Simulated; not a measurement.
**Li15Si4, one structure, two calculations**

Cell: a Materials Project structure (computed, not necessarily an observed phase).

```
Li Si
1.0
    -5.27802    5.27802    5.27802
     5.27802   -5.27802    5.27802
     5.27802    5.27802   -5.27802
Li Si
30 8
Direct
  0.58525 0.47070 0.81030
  0.37500 0.62500 0.75000
  0.02930 0.61455 0.33961
  0.68970 0.16039 0.77495
  0.72505 0.88545 0.91475
  0.66039 0.18970 0.27495
  0.16039 0.77495 0.68970
  0.52930 0.83961 0.11455
  0.38545 0.22505 0.41475
  0.47070 0.81030 0.58525
  0.61455 0.33961 0.02930
  0.27495 0.66039 0.18970
  0.62500 0.75000 0.37500
  0.77495 0.68970 0.16039
  0.87500 0.25000 0.12500
  0.22505 0.41475 0.38545
  0.83961 0.11455 0.52930
  0.31030 0.97070 0.08525
  0.11455 0.52930 0.83961
  0.25000 0.12500 0.87500
  0.81030 0.58525 0.47070
  0.33961 0.02930 0.61455
  0.18970 0.27495 0.66039
  0.88545 0.91475 0.72505
  0.08525 0.31030 0.97070
  0.91475 0.72505 0.88545
  0.97070 0.08525 0.31030
  0.12500 0.87500 0.25000
  0.41475 0.38545 0.22505
  0.75000 0.37500 0.62500
  0.91456 0.50000 0.00000
  0.00000 0.91456 0.50000
  0.41456 0.50000 0.00000
  0.08544 0.08544 0.08544
  0.58544 0.58544 0.58544
  0.00000 0.41456 0.50000
  0.50000 0.00000 0.41456
  0.50000 0.00000 0.91456
```

Sites (sets of like atoms) are named by element and the number of their first atom in this list.

First run. The numbers come from a DFT calculation (PBE, plane waves and PAW, scalar-relativistic, 420 eV cutoff, Γ-centred 5×5×5 k-points, Fermi–Dirac smearing 0.05 eV).

| site | atom | V_zz (10²¹ V/m²) | η |
| --- | --- | --- | --- |
| Li1 | 1 | 0.21 | 0.32 |
| Li2 | 2 | -0.022 | 0.00 |
| Si | 31 | -0.35 | 0.00 |

Second run. The same atoms and settings, except that the functional is r2SCAN and the cutoff is 500 eV.

Q: What does the second run give?

A: 

```
site  atom    V_zz     η  change of V_zz
 Li1     1    0.23  0.33           +0.02
 Li2     2  -0.018  0.00            0.00
  Si    31   -0.37  0.00           -0.02
```

No V_zz moves by more than 0.02.

With no gap above 0.1 eV, as in a metal, the gradients converge slowly in k; expect changes of a tenth or more on a denser mesh. With these PAW files V_zz is typically within 2 to 3 % of all-electron values, but misses above 10 % occur on Li.

Time and hardware: of two timed runs behind this (inputs of 38 atoms), the shorter needed 78 s of wall time and the longer 2.9 min, on one thread of Intel Xeon Platinum 8259CL (Skylake/Cascade Lake). Launch command: `dft run input.yaml --threads 1 --pin off --max-ram 2560MiB --backend cpu --events-out ev --progress --plain --runs-dir out`. The hosts were shared, so the times are rough. The program was a development build.
